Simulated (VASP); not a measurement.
# KF: A learned difference between two levels of theory, by structures for the difference

KF, Pm-3m (no. 221), 16 atoms in the cell. PBE, delta-learned machine-learned force field; PAW potentials K_pv, F (PBE set).

| Structures for the difference | Force error with the learned difference (meV/Å) | Force error of the base level alone (meV/Å) | Time for a frame with the difference (s) | Time for a frame at the target level (s) |
|---|---|---|---|---|
| 8 | 4.3 | 21.5 | 17.8 | 83.0 |
| 30 | 4.0 | 21.5 | 16.4 | 67.9 |

Limits: this is another structure than the stable one of the compound.

## Input of the first row

INCAR.step1:
```
SYSTEM = KF
PREC     = Normal         ! precision mode
ENCUT    = 520            ! plane-wave cutoff, eV
EDIFF    = 1E-6           ! SCF threshold, eV
ISMEAR   = 0              ! smearing method
SIGMA    = 0.05           ! smearing width, eV
ALGO     = Normal         ! electronic algorithm
LREAL    = Auto         
LASPH    = .TRUE.         ! aspherical terms in the spheres
NELM     = 80             ! most SCF steps
NELMIN   = 4            
LWAVE    = .FALSE.        ! write WAVECAR
LCHARG   = .FALSE.        ! write CHGCAR
GGA      = PE             ! functional
KPAR     = 4            
IBRION   = 11             ! ionic algorithm
ISIF     = 2              ! what is computed and relaxed
NSW      = 8              ! ionic steps
ISYM     = 0             
```

INCAR.step2, as INCAR.step1 but for:
```
- GGA = PE
+ METAGGA = R2SCAN
+ LMIXTAU = .TRUE.
```

INCAR.step3:
```
SYSTEM = KF
ML_LMLFF = .TRUE.       
ML_MODE  = select       
ML_ICRITERIA= 0            
ML_CTIFOR= 0.002        
LWAVE    = .FALSE.        ! write WAVECAR
LCHARG   = .FALSE.        ! write CHGCAR
```

INCAR.step4:
```
SYSTEM = KF
ML_LMLFF = .TRUE.       
ML_MODE  = refit        
LWAVE    = .FALSE.        ! write WAVECAR
LCHARG   = .FALSE.        ! write CHGCAR
```

INCAR.step7:
```
SYSTEM = KF
PREC     = Normal         ! precision mode
ENCUT    = 520            ! plane-wave cutoff, eV
EDIFF    = 1E-6           ! SCF threshold, eV
ISMEAR   = 0              ! smearing method
SIGMA    = 0.05           ! smearing width, eV
ALGO     = Normal         ! electronic algorithm
LREAL    = Auto         
LASPH    = .TRUE.         ! aspherical terms in the spheres
NELM     = 80             ! most SCF steps
NELMIN   = 4            
LWAVE    = .FALSE.        ! write WAVECAR
LCHARG   = .FALSE.        ! write CHGCAR
GGA      = PE             ! functional
KPAR     = 4            
IBRION   = 11             ! ionic algorithm
ISIF     = 2              ! what is computed and relaxed
NSW      = 8              ! ionic steps
ISYM     = 0            
ML_LMLFF = .TRUE.       
ML_MODE  = delta        
ML_OUTPUT_MODE= 1             
```

KPOINTS.step1:
```
k-points
0
Monkhorst-Pack
  2 2 2
```

KPOINTS.step3:
```
k-points
0
Gamma
  1 1 1
```

POSCAR.fr.step1:
```
  0.014165631899    0.993829847244    0.992251815150
  0.009499327052    0.033772924307    0.500282167610
  0.988324707154    0.495993086076    0.985004551030
  0.986134194567    0.539895207567    0.493434800453
  0.509058624717    0.031374665120    0.027820354559
  0.496742465689    0.031958582123    0.524287262956
  0.492165683112    0.524876839717    0.994301445738
  0.495415109699    0.533627889266    0.498765162334
  0.219215939196    0.297809641050    0.239528388918
  0.266966423550    0.267861436253    0.749808103766
  0.248066483095    0.793279418286    0.264421212501
  0.242295486754    0.772956900242    0.729971129315
  0.746692853695    0.283466600574    0.237182919985
  0.792099718828    0.258596663180    0.750257074278
  0.728631918111    0.775272674343    0.263359426495
  0.740740102768    0.759563165918    0.750131383298

  0.015751087857    0.024999057993    0.977282175355
  0.970586924888    0.039033570502    0.496553423398
  0.963393262057    0.533653585735    0.030831983098
  0.953972604593    0.534743910817    0.520485169521
  0.518327877126    0.008441108039    0.019625968348
  0.486727733284    0.969618994732    0.559211297282
  0.451275369574    0.514859790943    0.034696583981
  0.454294230319    0.475670001392    0.520379298976
  0.237500847183    0.254320054191    0.288421139779
  0.247114090307    0.254350794071    0.766287694249
  0.231212722578    0.750338416783    0.264848786189
  0.216361676735    0.742089863734    0.755893457718
  0.705261431008    0.265917744210    0.261133734085
  0.728867791566    0.267325781657    0.747148471567
  0.727149952349    0.742381458457    0.285449176566
  0.735768962106    0.756683671143    0.784209870919

  0.998256498724    0.120109668080    0.018938836459
  0.005086941938    0.071201754407    0.532459929750
  0.005980868555    0.611773166624    0.025883767818
  0.996099290069    0.576830785792    0.507832443956
  0.506479371188    0.033430996760    0.028582942514
  0.508408927788    0.072617408765    0.522378805355
  0.497351931592    0.555980282456    0.034136025842
  0.502415314889    0.551297321707    0.553370705295
  0.245860104107    0.325689986474    0.269363430442
  0.185067563223    0.331551653691    0.758088684878
  0.260449454061    0.832225513824    0.253789198347
  0.252185805632    0.817418596202    0.755544448194
  0.730761897098    0.344352724209    0.293958858277
  0.719607975880    0.310255103474    0.794539787395
  0.765783046101    0.833579440820    0.268038709409
  0.736234945201    0.807688156510    0.751328892879

  0.035140806857    0.014997986272    0.017849462435
  0.036434637151    0.998927197282    0.524792612728
  0.055238387439    0.523782023557    0.070954037320
  0.076194163528    0.505897865271    0.605425287729
  0.537228790950    0.025168951529    0.069899770385
  0.535907258149    0.048729234203    0.535052166184
  0.576387691486    0.528735456448    0.040625923303
  0.558459436709    0.540147965894    0.536361428565
  0.271980520650    0.285957571231    0.304859296955
  0.325121440045    0.261828151217    0.783915761440
  0.298180297187    0.767083875390    0.268065800417
  0.367660630527    0.768469963854    0.783894762794
  0.786579547997    0.263343888676    0.308498884296
  0.806936350763    0.248702960386    0.822780877845
  0.809607617150    0.799706345753    0.256717090143
  0.839124141540    0.757520329677    0.770459016866

  0.078325409639    0.991324737391    0.068662016305
  0.087871091197    0.968748155616    0.552077232436
  0.052076470803    0.484344315357    0.048375713504
  0.104016403963    0.438911259765    0.535382394903
  0.580106558555    0.960242525067    0.044047902826
  0.574047004585    0.971166588264    0.564925059663
  0.557416079819    0.462426836366    0.036863995084
  0.584887545259    0.449862125899    0.515977365348
  0.357485201688    0.197078929833    0.330597714993
  0.311443248389    0.190653928804    0.801177284270
  0.319766579235    0.683390018093    0.284909847881
  0.382855636412    0.687953972228    0.737747341897
  0.849590080785    0.238430391156    0.283239719791
  0.828758785561    0.216610866658    0.778968916686
  0.818562286423    0.728552033021    0.311094873477
  0.862411569399    0.730412903506    0.834909156769

  0.124418236934    0.011920476179    0.060700846154
  0.141749040796    0.902078001940    0.542688394096
  0.121156592170    0.497651549011    0.014653887638
  0.104857019369    0.414339011825    0.549576301372
  0.633044468967    0.922300134864    0.068092796928
  0.632971803253    0.950738207796    0.572167240681
  0.633881312919    0.440002171941    0.089384827551
  0.599531354073    0.473985919683    0.574820929042
  0.383380737249    0.179206924943    0.331169624826
  0.355190016051    0.215019602552    0.804904079112
  0.396732162595    0.685590948575    0.298024220356
  0.370218142127    0.698699972826    0.805356374332
  0.866575402475    0.145430522673    0.323751831885
  0.868185757954    0.194944783042    0.807596007291
  0.867783239018    0.681136949779    0.331789447688
  0.848428579897    0.677205775898    0.840071133025

  0.094464307201    0.848664673289    0.067941095470
  0.136879564924    0.912378858741    0.533787508383
  0.141809282681    0.376509911090    0.058538499649
  0.159683436650    0.415719489431    0.578048930293
  0.615708433471    0.872636120217    0.061840025184
  0.625294449131    0.879840359934    0.561412175199
  0.639179266962    0.365144060403    0.083188681312
  0.653269951191    0.385789782451    0.603948764930
  0.370663093900    0.169953724530    0.338673608265
  0.376692949925    0.178350992970    0.806539603196
  0.345597440460    0.637071349511    0.318475771161
  0.351257091745    0.683063317865    0.827044631231
  0.858693232233    0.109992451365    0.320044221634
  0.933912853489    0.107281088794    0.797700901393
  0.864483984346    0.652714114584    0.318282172519
  0.853577004422    0.642759393633    0.824921274493
```

POSCAR.fr.step2:
```
  0.014165631899    0.993829847244    0.992251815150
  0.009499327052    0.033772924307    0.500282167610
  0.988324707154    0.495993086076    0.985004551030
  0.986134194567    0.539895207567    0.493434800453
  0.509058624717    0.031374665120    0.027820354559
  0.496742465689    0.031958582123    0.524287262956
  0.492165683112    0.524876839717    0.994301445738
  0.495415109699    0.533627889266    0.498765162334
  0.219215939196    0.297809641050    0.239528388918
  0.266966423550    0.267861436253    0.749808103766
  0.248066483095    0.793279418286    0.264421212501
  0.242295486754    0.772956900242    0.729971129315
  0.746692853695    0.283466600574    0.237182919985
  0.792099718828    0.258596663180    0.750257074278
  0.728631918111    0.775272674343    0.263359426495
  0.740740102768    0.759563165918    0.750131383298

  0.015751087857    0.024999057993    0.977282175355
  0.970586924888    0.039033570502    0.496553423398
  0.963393262057    0.533653585735    0.030831983098
  0.953972604593    0.534743910817    0.520485169521
  0.518327877126    0.008441108039    0.019625968348
  0.486727733284    0.969618994732    0.559211297282
  0.451275369574    0.514859790943    0.034696583981
  0.454294230319    0.475670001392    0.520379298976
  0.237500847183    0.254320054191    0.288421139779
  0.247114090307    0.254350794071    0.766287694249
  0.231212722578    0.750338416783    0.264848786189
  0.216361676735    0.742089863734    0.755893457718
  0.705261431008    0.265917744210    0.261133734085
  0.728867791566    0.267325781657    0.747148471567
  0.727149952349    0.742381458457    0.285449176566
  0.735768962106    0.756683671143    0.784209870919

  0.998256498724    0.120109668080    0.018938836459
  0.005086941938    0.071201754407    0.532459929750
  0.005980868555    0.611773166624    0.025883767818
  0.996099290069    0.576830785792    0.507832443956
  0.506479371188    0.033430996760    0.028582942514
  0.508408927788    0.072617408765    0.522378805355
  0.497351931592    0.555980282456    0.034136025842
  0.502415314889    0.551297321707    0.553370705295
  0.245860104107    0.325689986474    0.269363430442
  0.185067563223    0.331551653691    0.758088684878
  0.260449454061    0.832225513824    0.253789198347
  0.252185805632    0.817418596202    0.755544448194
  0.730761897098    0.344352724209    0.293958858277
  0.719607975880    0.310255103474    0.794539787395
  0.765783046101    0.833579440820    0.268038709409
  0.736234945201    0.807688156510    0.751328892879

  0.035140806857    0.014997986272    0.017849462435
  0.036434637151    0.998927197282    0.524792612728
  0.055238387439    0.523782023557    0.070954037320
  0.076194163528    0.505897865271    0.605425287729
  0.537228790950    0.025168951529    0.069899770385
  0.535907258149    0.048729234203    0.535052166184
  0.576387691486    0.528735456448    0.040625923303
  0.558459436709    0.540147965894    0.536361428565
  0.271980520650    0.285957571231    0.304859296955
  0.325121440045    0.261828151217    0.783915761440
  0.298180297187    0.767083875390    0.268065800417
  0.367660630527    0.768469963854    0.783894762794
  0.786579547997    0.263343888676    0.308498884296
  0.806936350763    0.248702960386    0.822780877845
  0.809607617150    0.799706345753    0.256717090143
  0.839124141540    0.757520329677    0.770459016866

  0.078325409639    0.991324737391    0.068662016305
  0.087871091197    0.968748155616    0.552077232436
  0.052076470803    0.484344315357    0.048375713504
  0.104016403963    0.438911259765    0.535382394903
  0.580106558555    0.960242525067    0.044047902826
  0.574047004585    0.971166588264    0.564925059663
  0.557416079819    0.462426836366    0.036863995084
  0.584887545259    0.449862125899    0.515977365348
  0.357485201688    0.197078929833    0.330597714993
  0.311443248389    0.190653928804    0.801177284270
  0.319766579235    0.683390018093    0.284909847881
  0.382855636412    0.687953972228    0.737747341897
  0.849590080785    0.238430391156    0.283239719791
  0.828758785561    0.216610866658    0.778968916686
  0.818562286423    0.728552033021    0.311094873477
  0.862411569399    0.730412903506    0.834909156769

  0.124418236934    0.011920476179    0.060700846154
  0.141749040796    0.902078001940    0.542688394096
  0.121156592170    0.497651549011    0.014653887638
  0.104857019369    0.414339011825    0.549576301372
  0.633044468967    0.922300134864    0.068092796928
  0.632971803253    0.950738207796    0.572167240681
  0.633881312919    0.440002171941    0.089384827551
  0.599531354073    0.473985919683    0.574820929042
  0.383380737249    0.179206924943    0.331169624826
  0.355190016051    0.215019602552    0.804904079112
  0.396732162595    0.685590948575    0.298024220356
  0.370218142127    0.698699972826    0.805356374332
  0.866575402475    0.145430522673    0.323751831885
  0.868185757954    0.194944783042    0.807596007291
  0.867783239018    0.681136949779    0.331789447688
  0.848428579897    0.677205775898    0.840071133025

  0.094464307201    0.848664673289    0.067941095470
  0.136879564924    0.912378858741    0.533787508383
  0.141809282681    0.376509911090    0.058538499649
  0.159683436650    0.415719489431    0.578048930293
  0.615708433471    0.872636120217    0.061840025184
  0.625294449131    0.879840359934    0.561412175199
  0.639179266962    0.365144060403    0.083188681312
  0.653269951191    0.385789782451    0.603948764930
  0.370663093900    0.169953724530    0.338673608265
  0.376692949925    0.178350992970    0.806539603196
  0.345597440460    0.637071349511    0.318475771161
  0.351257091745    0.683063317865    0.827044631231
  0.858693232233    0.109992451365    0.320044221634
  0.933912853489    0.107281088794    0.797700901393
  0.864483984346    0.652714114584    0.318282172519
  0.853577004422    0.642759393633    0.824921274493
```

6 further input files aren't shown.

Commands (each step's output is kept before the next begins):
```
cat potpaw_PBE.64/K_pv/POTCAR potpaw_PBE.64/F/POTCAR > POTCAR
# POSCAR.fr: 7 further structures after the one in POSCAR, taken evenly from ML_AB
cp INCAR.step1 INCAR
cp KPOINTS.step1 KPOINTS
cp POSCAR.step1 POSCAR
mpirun -np 4 vasp_std < POSCAR.fr > vasp.out
# POSCAR.fr: 7 further structures after the one in POSCAR, taken evenly from ML_AB
cp INCAR.step2 INCAR
mpirun -np 4 vasp_std < POSCAR.fr > vasp.out
# ML_AB written from the two interactive runs: energies, forces and stresses of the target level less those of the base level
cp INCAR.step3 INCAR
cp KPOINTS.step3 KPOINTS
cp POSCAR.step3 POSCAR
mpirun -np 4 vasp_gam > vasp.out
cp ML_ABN ML_AB
cp INCAR.step4 INCAR
mpirun -np 4 vasp_gam > vasp.out
# POSCAR.test: 7 further structures after the one in POSCAR, taken evenly from XDATCAR of a force-field run
cp INCAR.step1 INCAR
cp KPOINTS.step1 KPOINTS
cp POSCAR.step5 POSCAR
mpirun -np 4 vasp_std < POSCAR.test > vasp.out
# POSCAR.test: 7 further structures after the one in POSCAR, taken evenly from XDATCAR of a force-field run
cp INCAR.step2 INCAR
mpirun -np 4 vasp_std < POSCAR.test > vasp.out
cp ML_FFN ML_FF
# POSCAR.test: 7 further structures after the one in POSCAR, taken evenly from XDATCAR of a force-field run
cp INCAR.step7 INCAR
mpirun -np 4 vasp_std < POSCAR.test > vasp.out
```

Changes of the last row against the first:
```
(steps 1 and 2)
- NSW = 8
+ NSW = 30
```

VASP 6.6.1 took 1792 s on 4 cores (Intel Xeon Platinum 8259CL @ 2.50GHz (Skylake/Cascade Lake)), a shared host.
